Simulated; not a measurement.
## LaGaO₃: energy above given cell and pressure against volume ratio

Plane-wave density functional theory, PAW datasets, Gaussian smearing 0.05 eV: equation of state, the given cell scaled in volume with shape and atoms relaxed at each volume. The results are calculated, by an electronic-structure code.

The cell before it is scaled or strained (space group R-3c, No. 167):
```
LaGaO3
1.0
      2.7653     1.5966     4.4506
     -2.7653     1.5966     4.4506
      0.0000    -3.1931     4.4506
La Ga O
2 2 6
Direct
  0.25000 0.25000 0.25000
  0.75000 0.75000 0.75000
  0.00000 0.00000 0.00000
  0.50000 0.50000 0.50000
  0.81080 0.68920 0.25000
  0.25000 0.81080 0.68920
  0.68920 0.25000 0.81080
  0.18920 0.31080 0.75000
  0.75000 0.18920 0.31080
  0.31080 0.75000 0.18920
```

Settings of every row: paw set soft_2; functional r2SCAN; spin treatment none; moment partition spheres; spin axis none; wave cutoff 500 eV; k mesh 4x4x4; symmetry use detected.

Atom hubbard u: 0 on all atoms.

```
row  volume ratio  V (Å³/atom)  energy above given cell (meV per atom)  pressure (GPa)
  1          0.96       11.318                                   11.89           8.391
  2          0.98       11.554                                       ?               ?
  3             1        11.79                                       0          -0.025
  4          1.02       12.026                                    2.66          -3.545
  5          1.04       12.261                                   10.25          -6.696
  6          1.07       12.615                                   29.74          -10.83
```

Question: what energy above given cell and pressure should row 2 give?

Worked fit of energy above given cell. Take u = (V_r/V)^(2/3) − 1 with V_r = 12.026 Å³ an atom, which is twice the finite (Eulerian) strain; such expansions in the strain, on which the Birch-Murnaghan equation of state is built, carry the rest volume and the bulk modulus. The shown rows have u = 0.04128, 0.0133, 0, -0.01282, -0.03137. Least squares give energy above given cell = 2.659 − 394.7 × u + 14968.4 × u² meV per atom; a straight line predicts inner rows, each left out in turn, worse (root mean square 9.5 against 0.083 meV per atom). The rows lie off it by 0.02, -0.06, 0.00, 0.07, -0.03 (root mean square 0.044 meV per atom). Its lowest point lies at u = 0.0132, or V = 11.79 Å³ an atom, and the curvature there gives the bulk modulus with shape and atoms relaxed, B = (4/9)(1 + u)² E″(u)/V = 186 GPa. The withheld row has u = 0.02705, so the fit gives 2.659 − 394.7 × (0.02705) + 14968.4 × (0.02705)² = 2.93 meV per atom.

The calculation gave 2.86 meV per atom. The fit lies 0.07 meV per atom (2.4 % of the value, 0.24 % of the column's range) above it; its largest miss of a shown row is 0.07 meV per atom.

Worked fit of pressure. Take u = (V_r/V)^(2/3) − 1 with V_r = 12.026 Å³ an atom, which is twice the finite (Eulerian) strain; such expansions in the strain, on which the Birch-Murnaghan equation of state is built, carry the rest volume and the bulk modulus. The shown rows have u = 0.04128, 0.0133, 0, -0.01282, -0.03137. Least squares give pressure = −3.5542 + 256.517 × u + 792.43 × u² GPa; a straight line predicts inner rows, each left out in turn, worse (root mean square 0.51 against 0.028 GPa). The rows lie off it by 0.006, -0.023, 0.009, 0.017, -0.009 (root mean square 0.014 GPa). The pressure vanishes at u = 0.0133, or V = 11.79 Å³ an atom, and there the bulk modulus with shape and atoms relaxed is B = −V dP/dV = (2/3)(1 + u) dP/du = 188 GPa. The withheld row has u = 0.02705, so the fit gives −3.5542 + 256.517 × (0.02705) + 792.43 × (0.02705)² = 3.964 GPa.

The calculation gave 3.968 GPa. The fit lies 0.004 GPa (0.021 % of the column's range) below it; its largest miss of a shown row is 0.023 GPa.

Wall-clock times with 10 atoms in the input, where recorded: r2SCAN single point, 8 s; r2SCAN fixed-volume relaxation (5 runs), 7 to 9.5 s each. They ran on 4 threads of Intel Xeon 6975P-C (Granite Rapids). Launch command: `dft run input.yaml --threads 4 --pin off --max-ram 8192MiB --backend cpu --events-out ev --progress --plain --runs-dir out`. Each time covers all that its run computed. The hosts were shared, so the times are rough. The program was a development build.
